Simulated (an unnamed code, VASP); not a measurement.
One calculation of BeS, two programs

```
Be S
1.0
     0.00000    2.41900    2.41900
     2.41900    0.00000    2.41900
     2.41900    2.41900    0.00000
Be S
1 1
Direct
  0.00000 0.00000 0.00000
  0.25000 0.25000 0.25000
```

Alike in both runs: functional PBEsol; k mesh 8 × 8 × 8; occupations gaussian, width 0.02 eV; no spin polarisation.

The unnamed code relaxed the structure, and its values are those at the end. VASP's run is a single point on that final structure, the one shown.

|  | VASP | unnamed code |
| --- | --- | --- |
| version | VASP 6.6.1 | unnamed code |
| potentials or method | VASP PAW PBE potentials, release 64 (Be, S) | scalar-relativistic, plane waves, PAW |
| plane-wave cutoff (eV) | 520 | 420 |
| valence electrons in the cell | 8 | 8 |

```tsv
	VASP	unnamed code	unnamed code less VASP
gap on the k mesh at the Fermi level (eV)	2.91	2.91	-0.003
least direct gap on the mesh (eV)	5.61	5.58	-0.027
pressure (GPa)	0.2	0.0	-0.16
```

Caveats: the PAW data sets were made with another functional, which shifts forces and pressure a little (VASP). PBEsol gaps usually lie below the measured ones, often by a third to a half. A k mesh can miss the band edges.

Time and hardware:

- unnamed code: 3.5 s of wall time on 1 thread of an Arm Neoverse V2, started by `dft run input.yaml --threads 1 --pin off --max-ram 2560MiB --backend cpu --events-out ev --progress --plain --runs-dir out`.

Each run was timed once on a shared host, so it is rough. The unnamed code's time covers its whole relaxation, of 4 steps. The unnamed code was a development build. These times show the scale of the cost.
